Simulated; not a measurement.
**InSb: moving In off its site**

InSb, F-43m, a = 6.478 Å (as given, not relaxed at this level: 3.1 GPa). The program: PBE, PAW, 420 eV, Γ-centred 12×12×12 mesh on 2 atoms, Gaussian smearing 0.15 eV; no spin polarisation.

```yaml
crystal:
  lattice:
    - [0.00000, 3.23910, 3.23910]
    - [3.23910, 0.00000, 3.23910]
    - [3.23910, 3.23910, 0.00000]
  atoms:
    - { symbol: In, position: [0.00000, 0.00000, 0.00000] }
    - { symbol: Sb, position: [0.75000, 0.75000, 0.75000] }
```

Atom 1 (In) moves by x along the unit vector (-0.577, -0.577, -0.577), with its periodic images; all else is held. y is the free energy of the cell over the start, F the force along the path summed over the moved atoms.

```tsv
x (Å)	y (meV)	F (eV/Å)
-0.200	115.4	1.02
-0.150	68.6	0.84
-0.100	32.2	0.61
-0.050	8.5	0.33
0.000	0.0	0.00
0.050	9.4	-0.39
0.100	39.6	-0.83
0.150	93.7	-1.34
0.175	130.7	-1.63
0.200	?	?
```

Problem. Fit y = c2 x² + c3 x³ + c4 x⁴ to the energies of the other rows, give the force constant, and predict energy and force of the missing row.

Solution. Least squares on the rows shown. y = 3577.8 x² + 3718.7 x³ + 1275.8 x⁴. The force constant is 2 c2 = 7.16 eV/Å², for the cell as given, at 3.1 GPa (for all images moving together, not for a lone atom). With two atoms in a cubic cell this is the optical mode at Γ (in a metal it hangs on mesh and smearing): ω = 521.5 √(2 c2/μ) = 181 cm⁻¹ for μ = 59.09 u. The force −dy/dx at the missing row is -1.92 eV/Å (computed -1.93). At x = 0.200 the fit asked for gives 174.9 meV. The run gave 175.1 meV, so the fit is 0.2 meV too low, a small miss on the scale of the series.

Time and hardware: 9 of the runs behind this (PBE single point; inputs of 2 atoms) took 15 to 20 s of wall time each (median 17 s), on one thread of Arm Neoverse V2 or Intel Xeon at 2.5 GHz (Skylake/Cascade Lake). Launch command: `dft run input.yaml --threads 1 --pin off --max-ram 2560MiB --backend cpu --events-out ev --progress --plain --runs-dir out`. The hosts were shared, so the times are rough. The program was a development build.
